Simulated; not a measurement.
# ZrO2: response to strain

Aim: deform ZrO2 (zz strain of -3 %) and compute stress, forces and field gradients with LAPW, PAW and all-electron datasets made for the crystal.

Computed with an electronic-structure code (DFT PBEsol, scalar-relativistic, unless a step's input says otherwise).

## Step 1: The structure to begin with

Symmetry: P4_2/nmc, No. 137, tetragonal system. The conventional cell has a = 3.596 Å, b = 3.596 Å, c = 5.177 Å, α = 90.00°, β = 90.00°, γ = 90.00°. Zr (site symmetry -4m2) is surrounded by 8 O at 2.08 to 2.37 Å. O (site symmetry 2mm) is surrounded by 4 Zr at 2.08 to 2.37 Å.

As a file:

```
CELL_PARAMETERS angstrom
3.59610 0.00000 0.00000
0.00000 3.59610 0.00000
0.00000 0.00000 5.17700
ATOMIC_POSITIONS crystal
Zr 0.00000 0.00000 0.00000
Zr 0.50000 0.50000 0.50000
O 0.00000 0.50000 0.20300
O 0.00000 0.50000 0.70300
O 0.50000 0.00000 0.29700
O 0.50000 0.00000 0.79700
```

Atoms are numbered in the order of the input: Zr1, Zr2, O3, O4, O5, O6.

## Step 2: After the deformation

Space group P4_2/nmc before, P4_2/nmc after.

## Step 3: All-electron LAPW

Contents of input.yaml:

```yaml
crystal:
  lattice:
    - [3.5961, 0.0, 0.0]
    - [0.0, 3.5961, 0.0]
    - [0.0, 0.0, 5.02169]
  atoms:
    - { symbol: Zr, position: [0.0, 0.0, 0.0] }
    - { symbol: Zr, position: [0.5, 0.5, 0.5] }
    - { symbol: O, position: [0.0, 0.5, 0.203] }
    - { symbol: O, position: [0.0, 0.5, 0.703] }
    - { symbol: O, position: [0.5, 0.0, 0.297] }
    - { symbol: O, position: [0.5, 0.0, 0.797] }
kpoints:
  mp_grid: { grid: [6, 6, 4] }
  band_path:
    path:
      - [0.0, 0.0, 0.0]
      - [0.0, 0.5, 0.0]
      - [0.5, 0.5, 0.0]
      - [0.0, 0.0, 0.0]
      - [0.0, 0.0, 0.5]
      - [0.0, 0.5, 0.5]
      - [0.5, 0.5, 0.5]
      - [0.0, 0.0, 0.5]
      - [0.0, 0.5, 0.0]
    npoints: 5
scf:
  occupations: { method: fermi_dirac, width: 0.01 }
hamiltonian:
  xc: pbesol
  pseudopotentials: { kind: all_electron, lapw: { basis_error: 0.0005 } }
output:
  forces: true
  stress: true
  eigenvalues: true
```

The run is started by

```
dft run input.yaml --threads 2 --pin off --max-ram 8192MiB --backend cpu --events-out ev --progress --plain --runs-dir out
```

Log, shortened:

```text
LAPW: plane waves up to 10.039 Å⁻¹, error target 5.0e-4 eV per atom; small_component_spin mean_spin; O in spheres of 0.974 Å, 8 of its electrons in bands, Dirac shells []; Zr in spheres of 1.093 Å, 30 of its electrons in bands, Dirac shells []
[...]
Pseudopotentials: kind: all_electron
Pseudopotential: Zr, LAPW, valence charge 30, Koelling and Harmon's equation, gaussian nucleus
Pseudopotential: O, LAPW, valence charge 8, Koelling and Harmon's equation, gaussian nucleus
Functional definition: PBEsol
[...]
Crystal: 6 atoms, lattice volume = 64.940 Å³
Basis set: ecut = 383.9885397744909 eV, 1085 PW (Γ), exchange–correlation at level 2
Bands: 56, of which v1, the nominal top of the filled ones, is band 46 counted from 1 (45 counted from 0)
Symmetry: 16 space group operations
Space group: P42/nmc (ITA 137), of the structure as read, at distance tolerance 4.0e-5 Å
k-points: 30 of 144
[...]
SCF iter   1: F=—  HF=-203929.503538 eV  |F-HF|=—  |Δ(HF+E_count)|=         —  Δρ=1.36e-1  dr2=1.38e1  ethr=1.50e-2  ⟨swp⟩=2.0  Hψ=10694  notcnv=0
[...]
the basis was enlarged: its passes take 599.7 KiB over the memory plan, 2 of 2 planned eigensolver slots
[...]
SCF iter  10: F=-203921.712033 eV  HF=-203921.712033 eV  |F-HF|=0.00e0  |Δ(HF+E_count)|=   7.01e-8  Δρ=9.41e-7  dr2=4.63e-10  ethr=2.52e-10  ⟨swp⟩=2.6  Hψ=4828  notcnv=0
[...]
NSCF: frozen V_eff on 41 k-points
SCF converged after 10 iterations
Free energy (F): -203921.712033 eV
[...]
E sigma→0 (E₀):  -203921.712033 eV
Fermi energy:    15.038972 eV
[...]
--- Forces (eV/Å), atoms counted from 1 ---
  atom   1  Zr     0.00000000     0.00000000    -0.00000000
  atom   2  Zr    -0.00000000     0.00000000     0.00000000
  atom   3  O     -0.00000000     0.00000000     0.15821910
  atom   4  O     -0.00000000     0.00000000     0.15821910
  atom   5  O      0.00000000     0.00000000    -0.15821910
  atom   6  O      0.00000000     0.00000000    -0.15821910
[...]
--- Stress (GPa, compression-positive) ---
        1.431126       0.000000      -0.000000
        0.000000       1.431126       0.000000
       -0.000000       0.000000      12.788778
  P = ⅓ Tr σ = 5.2170 GPa (52.170 kbar)
--- Band table (eV; the first three rows and the last of 30) ---
[...]
```

It took 48 s on 2 threads of Arm Neoverse V1, shared host; peak memory 0.59 GiB.

This run gives: pressure 5.22 GPa; gap 3.65 eV, indirect from M–Γ to Γ; largest force 0.158 eV/Å.

## Step 4: PAW with frozen cores

Contents of input.yaml:

```yaml
crystal:
  lattice:
    - [3.5961, 0.0, 0.0]
    - [0.0, 3.5961, 0.0]
    - [0.0, 0.0, 5.02169]
  atoms:
    - { symbol: Zr, position: [0.0, 0.0, 0.0] }
    - { symbol: Zr, position: [0.5, 0.5, 0.5] }
    - { symbol: O, position: [0.0, 0.5, 0.203] }
    - { symbol: O, position: [0.0, 0.5, 0.703] }
    - { symbol: O, position: [0.5, 0.0, 0.297] }
    - { symbol: O, position: [0.5, 0.0, 0.797] }
kpoints:
  mp_grid: { grid: [6, 6, 4] }
scf:
  occupations: { method: fermi_dirac, width: 0.01 }
hamiltonian:
  xc: pbesol
  pseudopotentials: { kind: paw }
output:
  forces: true
  stress: true
  eigenvalues: true
  efg: { contact_densities: true }
```

The run is started by

```
dft run input.yaml --threads 2 --pin off --max-ram 8192MiB --backend cpu --events-out ev --progress --plain --runs-dir out
```

Log:

```text
Zr: output.efg is read without spin–orbit coupling, which moves field gradients at and beside such atoms by some per cent and up to a factor of two; PAW files take it under magnetization.noncollinear and magnetization.spin_orbit
Engine: dft
Pseudopotentials: kind: paw
Pseudopotential: Zr, paw, valence charge 12, recommended cutoff 420 eV (normal)
Pseudopotential: O, paw, valence charge 6, recommended cutoff 420 eV (normal)
Functional definition: PBEsol
  exchange = pbesol_x
  correlation = pbesol_c
Crystal: 6 atoms, lattice volume = 64.940 Å³
Basis set: ecut = 420 eV, 1265 PW (Γ), exchange–correlation on 50×50×72 points (8 copies of the dense FFT grid, shifted against one another)
Bands: 30, of which v1, the nominal top of the filled ones, is band 24 counted from 1 (23 counted from 0)
Symmetry: 16 space group operations
Space group: P42/nmc (ITA 137), of the structure as read, at distance tolerance 4.0e-5 Å
k-points: 30 of 144
Non-local potential: Zr, projectors of the file, l = 0: 3, l = 1: 2, l = 2: 2, l = 3: 2
Non-local potential: O, projectors of the file, l = 0: 2, l = 1: 2, l = 2: 1
PAW form: soft (Blöchl's): semilocal exchange-correlation on the pseudo side does not see the compensation charge
PAW frozen core: Zr, regenerated for the run's functional, and the local potential with it (the file was generated under x = pbe(κ = 0.804, μ = 0.2195149727645171), c = pbe(β = 0.06672455060314922))
PAW frozen core: O, regenerated for the run's functional, and the local potential with it (the file was generated under x = pbe(κ = 0.804, μ = 0.2195149727645171), c = pbe(β = 0.06672455060314922))
PAW one-centre angular grid: Zr, 590 points (default); XC on 64 Gauss nodes
PAW one-centre angular grid: O, 110 points (default); XC on 64 Gauss nodes
Initial density: superposition of atomic densities (neutral atoms: chi_scale 0, normalization atom), corrected by the library's trained network
Initial wavefunctions: pseudopotential atomic-orbital guess
Functional: x = pbesol(κ = 0.804, μ = 0.12345679012345678), c = pbesol(β = 0.046)
SCF iter   1: F=—  HF=-10511.352890 eV  |F-HF|=—  |Δ(HF+E_count)|=         —  Δρ=1.80e-2  dr2=1.66e-1  ethr=1.77e-3  ⟨swp⟩=5.9  Hψ=3754  notcnv=0
preconditioner: auto → Resta (q_TF=auto, 2.594 Å⁻¹)  ε∞=4.3  [insulator: Δε(μ)=3.441 eV  Ē_g=16.765 eV  σ=0.010 eV  W_gap=1.00  n_scr=20 (ndim 8)  ℏωp=30.6 eV  f_vac=0.017  D(μ)=0.00/eV (n_scr^D=0)  ε∞_Penn≈4.3]
SCF iter   2: F=—  HF=-10511.312551 eV  |F-HF|=—  |Δ(HF+E_count)|=   4.03e-2  Δρ=4.34e-3  dr2=7.13e-3  ethr=3.47e-4  ⟨swp⟩=2.0  Hψ=1622  notcnv=0  defer=60
SCF iter   3: F=—  HF=-10511.311165 eV  |F-HF|=—  |Δ(HF+E_count)|=   1.39e-3  Δρ=1.79e-3  dr2=1.19e-3  ethr=1.49e-5  ⟨swp⟩=2.0  Hψ=1379  notcnv=0
automatic band count: iteration 3 solves 28 bands in place of 30: the levels show a gap, and the empty bands left out lie too high to hold charge; the band table lists the bands solved (type scf.n_extra_bands for more)
SCF iter   4: F=—  HF=-10511.311090 eV  |F-HF|=—  |Δ(HF+E_count)|=   7.49e-5  Δρ=2.41e-4  dr2=3.93e-5  ethr=2.48e-6  ⟨swp⟩=2.0  Hψ=1658  notcnv=0
SCF iter   5: F=—  HF=-10511.311111 eV  |F-HF|=—  |Δ(HF+E_count)|=   2.04e-5  Δρ=5.21e-5  dr2=1.96e-6  ethr=8.18e-8  ⟨swp⟩=2.0  Hψ=1199  notcnv=0
SCF iter   6: F=-10511.311111 eV  HF=-10511.311111 eV  |F-HF|=1.04e-7  |Δ(HF+E_count)|=   5.01e-7  Δρ=1.17e-5  dr2=9.43e-8  ethr=2.08e-10  ⟨swp⟩=3.0  Hψ=3541  notcnv=0
SCF 1 converged in 6 iterations: F = -10511.311111 eV  dr2 = 9.43e-8
SCF converged after 6 iterations
Free energy (F): -10511.311111 eV
Harris-Foulkes:  -10511.311111 eV  (|F-HF|=1.04e-7)
Internal energy: -10511.311111 eV  (E = F + TS)
E sigma→0 (E₀):  -10511.311111 eV
Fermi energy:    13.733072 eV
--- Per-component energies (eV) ---
  E_band       = -117.483473
  E_kinetic    = 1377.689820
  E_local      = -2274.709206  (includes V_loc(G=0)·N_el)
  E_nonlocal   = 347.622947
  E_hartree    = 748.849780
  E_xc         = -618.514634
  E_vxc        = -762.837230  (∫ρ·V_xc dr)
  E_paw        = -6407.523502  (= ΣΔE_a)
  E_vpaw       = -302.961950  (= ΣTr[D̂ρ^β])
  E_aug_tail   = 0.009961  (compensation charges beyond the density's cutoff)
  E_ewald      = -3685.208869
  E_core_change = 0.472593  (= ΣΔE_core)
  E_smearing   = -0.000000  (= −TS)
  E_closure    = -0.000000  (closes the sum)
  Σ components = -10511.311111   (vs F -10511.311111, Δ=0.00e0)
--- Forces (eV/Å), atoms counted from 1 ---
  atom   1  Zr    -0.00000000     0.00000000     0.00000000
  atom   2  Zr     0.00000000     0.00000000     0.00000000
  atom   3  O      0.00000000     0.00000000     0.16269553
  atom   4  O     -0.00000000     0.00000000     0.16269553
  atom   5  O     -0.00000000     0.00000000    -0.16269553
  atom   6  O      0.00000000     0.00000000    -0.16269553
  max |Σ_I F_I| component: 8.33e-17 eV/Å
--- Stress (GPa, compression-positive) ---
        1.478305       0.000000      -0.000000
        0.000000       1.478305       0.000000
       -0.000000       0.000000      12.789658
  P = ⅓ Tr σ = 5.2488 GPa (52.488 kbar)
--- PAW observables at the nuclei: V_zz in 10²¹ V/m², potentials from the cell's mean, atoms counted from 1 ---
  atom   1  Zr V_zz =    +6.125492   η = 0.0000   by run symmetry: allowed
            electrostatic potential = -5927.098401 V   contact ρ = 489720.441687 e/Å³
  atom   2  Zr V_zz =    +6.125492   η = 0.0000   by run symmetry: allowed
            electrostatic potential = -5927.098401 V   contact ρ = 489720.441687 e/Å³
  atom   3  O  V_zz =    +1.540195   η = 0.4849   by run symmetry: allowed
            electrostatic potential = -628.751665 V   contact ρ = 2143.083017 e/Å³
  atom   4  O  V_zz =    +1.540195   η = 0.4849   by run symmetry: allowed
            electrostatic potential = -628.751665 V   contact ρ = 2143.083017 e/Å³
  atom   5  O  V_zz =    +1.540195   η = 0.4849   by run symmetry: allowed
            electrostatic potential = -628.751665 V   contact ρ = 2143.083017 e/Å³
  atom   6  O  V_zz =    +1.540195   η = 0.4849   by run symmetry: allowed
            electrostatic potential = -628.751665 V   contact ρ = 2143.083017 e/Å³
--- Band table (eV; the first three rows and the last of 30) ---
  k-point 0: bands = ["-35.4832", "-35.4123", "-14.1922", "-13.5921", "-13.5921", "-13.4145", "-13.3954", "-13.3954", "-6.0008", "-4.8066", "-3.7943", "-3.5972", "6.3743", "6.7663", "6.9589", "6.9589", "9.1290", "9.1290", "10.3414", "10.3414", "11.3575", "11.4246", "11.4246", "11.8118", "15.5526", "16.2421", "16.8852", "17.0525"]
  k-point 1: bands = ["-35.4729", "-35.4227", "-14.0938", "-13.5638", "-13.5638", "-13.5472", "-13.4245", "-13.4245", "-5.6953", "-4.6523", "-4.1580", "-3.7939", "6.9491", "7.1400", "7.1400", "7.4031", "8.5010", "8.5010", "10.3332", "10.8471", "10.8471", "10.8712", "11.4857", "11.4857", "15.7362", "16.5264", "16.7866", "16.9923"]
  k-point 2: bands = ["-35.4478", "-35.4478", "-13.8372", "-13.8372", "-13.4995", "-13.4995", "-13.4896", "-13.4896", "-4.9494", "-4.9494", "-4.2486", "-4.2486", "7.6271", "7.6271", "7.7325", "7.7325", "8.4594", "8.4594", "9.0073", "9.0073", "11.1891", "11.1891", "11.5458", "11.5458", "16.2218", "16.2218", "17.0055", "17.0055"]
  k-point 29: bands = ["-35.4112", "-35.4112", "-13.9792", "-13.9792", "-13.9792", "-13.9792", "-13.5977", "-13.5977", "-4.0500", "-4.0500", "-4.0500", "-4.0500", "7.2567", "7.2567", "7.6548", "7.6548", "9.8539", "9.8539", "9.8539", "9.8539", "10.0888", "10.0888", "11.5226", "11.5226", "16.8127", "16.8127", "17.4654", "17.4654"]
```

Run time: 3.1 s. Hardware: 2 threads of Arm Neoverse V1, shared host; peak memory 0.39 GiB.

Read from it: pressure 5.25 GPa; gap on the k mesh 3.66 eV; largest force 0.163 eV/Å; Vzz Zr1 6.13 (η = 0.00), O3 1.54 (η = 0.48) (10²¹ V/m²).

[end of part 1 of 2]
